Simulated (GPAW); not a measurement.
## CsBr in GPAW: convergence with density grid spacing (A)

Crystal: CsBr.

```
Cs Br
1.0
     0.00000    3.66104    3.66104
     3.66104    0.00000    3.66104
     3.66104    3.66104    0.00000
Cs Br
1 1
Direct
  0.00000 0.00000 0.00000
  0.50000 0.50000 0.50000
```

The cell comes from a database or a generator and needn't be the stable form of this composition.

| Item | Value |
| --- | --- |
| Program | GPAW 26.7.0 |
| Task | convergence study |
| Functional | RPBE |
| Potentials or basis | the program's PAW data sets (release 1.2.1) made for this functional |
| Cutoff | 600 eV |
| Basis | pw |
| Grid spacing | 0.24 Å |
| k mesh | 6 × 6 × 6 |
| Occupations | fermi-dirac, width 0.05 eV |
| Spin | no spin polarisation |

These are the settings of the first run; the series varies density grid spacing (A), with any setting tied to it.

Hardware: 1 thread of Arm Neoverse V1, on a shared host.

```tsv
density grid spacing (A)	energy less the tightest run, at zero smearing (meV/atom)	SCF cycles	CPU time (s)	peak memory (GiB)
0.24	-0.71	9	12	0.16
0.2	-0.44	9	15	0.17
0.17	-0.20	9	15	0.19
0.15	-0.14	9	26	0.2
0.13	-0.07	9	32	0.22
0.11	-0.03	9	58	0.28
0.09	0.00	9	98	0.41
```

Against the tightest run, the energy stays within 1 meV/atom from 0.24 on. The tightest run that finished is the yardstick and may itself not be fully converged.
